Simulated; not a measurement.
**MgO (Fm-3m): a vacancy on Mg**

One table from this session's results is given with a row withheld; the runs are named, their logs left out.

Method: DFT PBE, scalar-relativistic, plane waves, PAW.

4 further runs of the same task are left out: 4 set aside as unsound or not needed.

## The starting structure

The cell holds 31 atoms (Mg15O16): a = 7.367 Å, b = 7.367 Å, c = 7.367 Å, α = 109.47°, β = 109.47°, γ = 109.47°.

The coordinates of this cell stand in the input of its own run.

The host was relaxed before at PBE: a = 4.254 Å, b = 4.254 Å, c = 4.254 Å, α = 90.00°, β = 90.00°, γ = 90.00° (conventional cell), 9.620 Å³/atom.

Places, in fractions of the supercell: a vacancy on Mg at (0.250, 0.750, 0.000). Its neighbours start displaced at random by about 0.03 Å.

The first run:

Input file input.yaml:

```yaml
crystal:
  lattice:
    - [0.0, 2.1267948325, 2.1267948325]
    - [2.1267948325, 0.0, 2.1267948325]
    - [2.1267948325, 2.1267948325, 0.0]
  atoms:
    - { symbol: Mg, position: [0.0, 0.0, 0.0] }
    - { symbol: O, position: [0.5, 0.5, 0.5] }
basis:
  ecutwfc: 420
  xc_grid: 2
kpoints:
  mp_grid: { grid: [10, 10, 10] }
  band_path: { path: [VBM, CBM], npoints: 2 }
hamiltonian:
  xc: pbe
scf:
  occupations: { method: gaussian, width: 0.02 }
output:
  forces: true
  stress: true
  eigenvalues: true
```

On the command line:

```bash
$ dft run input.yaml --threads 8 --pin off --max-ram 16384MiB --backend cpu --events-out ev --progress --plain --runs-dir out
```

Among the steps run: Band edges of the host over the zone; Dielectric tensors of the host, without U; The perfect crystal in the supercell of 32 atoms; Charge 0, atoms relaxed; More of the same log: V_Mg, charge +0, atoms relaxed at the host's cell; Charge -1, atoms relaxed; More of the same log: V_Mg, charge -1, atoms relaxed at the host's cell; Charge -2, atoms relaxed; More of the same log: V_Mg, charge -2, atoms relaxed at the host's cell.

One table of the session follows, with a row left open; its other results are not shown here.

| state | cell moment (μB) |
| --- | --- |
| ideal sites | 0.00 |
| charge 0 | ? |
| charge -1 | 1.00 |
| charge -2 | 0.00 |

Q: Estimate the row for charge 0 from the others.

**Answer.** cell moment (μB): 2.00. In the column «cell moment (μB)» it is the highest.

To keep in mind: The program doubts the potential alignment. Warnings in the runs' records: seeded moment not kept.

Time and hardware: 7 of the runs behind this took 0.65 to 93 s of wall time each (median 4.3 s), on 8 threads of Arm Neoverse V1. Among them: PBE cell relaxation (2 atoms), 1.8 s; PBE single point (32 atoms), 1.9 s; PBE phonon run, 4.3 s; PBE relaxation (3 runs, 31 atoms), 45 to 93 s each. The times give a sense of scale, and aren't a controlled comparison. The machines were shared with other jobs. The program was a development build.
